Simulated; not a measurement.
## Si: the change of pressure and energy above lowest point with volume scale

Results calculated with an electronic-structure code, not measured. Free energy against uniform scaling of the volume at fixed shape and fractions; periodic cell, basis, potentials, k mesh and filling as listed.

The cell before it is scaled or strained (space group P6/mmm, No. 191):
```
CELL_PARAMETERS angstrom
2.52700 0.00000 0.00000
-1.26350 2.18840 0.00000
0.00000 0.00000 2.37300
ATOMIC_POSITIONS crystal
Si 0.00000 0.00000 0.00000
```

Settings of every row: functional PBE; dispersion none; potentials PAW; wave cutoff 462.59 eV; density cutoff 1850.4 eV; k mesh 10x10x10; k shift 0x0x0; occupations fermi dirac; smearing width 0.1 eV; spin none.

Limits: coarse k mesh, up to 40 meV an atom off; minimum outside the range.

```
row  volume scale  V (Å³/atom)  pressure (GPa)  energy above lowest point (meV/atom)
  1          0.88       11.548           52.84                                 457.7
  2          0.92       12.073            40.2                                 305.9
  3          0.96       12.598               ?                                     ?
  4             1       13.123           20.99                                 109.3
  5          1.04       13.648            13.8                                  52.7
  6          1.08       14.173            7.87                                  17.6
  7          1.12       14.698            3.01                                     0
```

Question: what pressure and energy above lowest point should row 3 give?

Worked fit of pressure. Take u = (V_r/V)^(2/3) − 1 with V_r = 13.386 Å³ an atom, which is twice the finite (Eulerian) strain; such expansions in the strain, on which the Birch-Murnaghan equation of state is built, carry the rest volume and the bulk modulus. The shown rows have u = 0.10348, 0.07125, 0.01332, -0.01284, -0.03737, -0.06043. Least squares give pressure = 17.214 + 275.201 × u + 667.05 × u² GPa; a straight line predicts inner rows, each left out in turn, worse (root mean square 1.7 against 0.014 GPa). The rows lie off it by 0.01, -0.01, -0.01, 0.01, 0.01, -0.01. The withheld row has u = 0.04128, so the fit gives 17.214 + 275.201 × (0.04128) + 667.05 × (0.04128)² = 29.71 GPa.

The calculation gave 29.7 GPa. The fit lies 0.01 GPa (0.02 % of the column's range) above it, one unit of the last digit.

Worked fit of energy above lowest point. Take u = (V_r/V)^(2/3) − 1 with V_r = 13.386 Å³ an atom, which is twice the finite (Eulerian) strain; such expansions in the strain, on which the Birch-Murnaghan equation of state is built, carry the rest volume and the bulk modulus. The shown rows have u = 0.10348, 0.07125, 0.01332, -0.01284, -0.03737, -0.06043. Least squares give energy above lowest point = 78 + 2165.44 × u + 14524 × u² meV/atom; a straight line predicts inner rows, each left out in turn, worse (root mean square 38 against 0.24 meV/atom). The rows lie off it by 0.1, -0.1, -0.1, 0.1, 0.2, -0.2. The withheld row has u = 0.04128, so the fit gives 78 + 2165.44 × (0.04128) + 14524 × (0.04128)² = 192.1 meV/atom.

The calculation gave 191.9 meV/atom. The fit lies 0.2 meV/atom (0.044 % of the column's range) above it; its largest miss of a shown row is 0.2 meV/atom.

Time and hardware: 7 timed runs behind this needed 0.51 to 0.75 s of wall time each (median 0.63 s), on one thread of Intel Xeon Platinum 8488C (Sapphire Rapids). The hosts were shared, and the program was a development build.
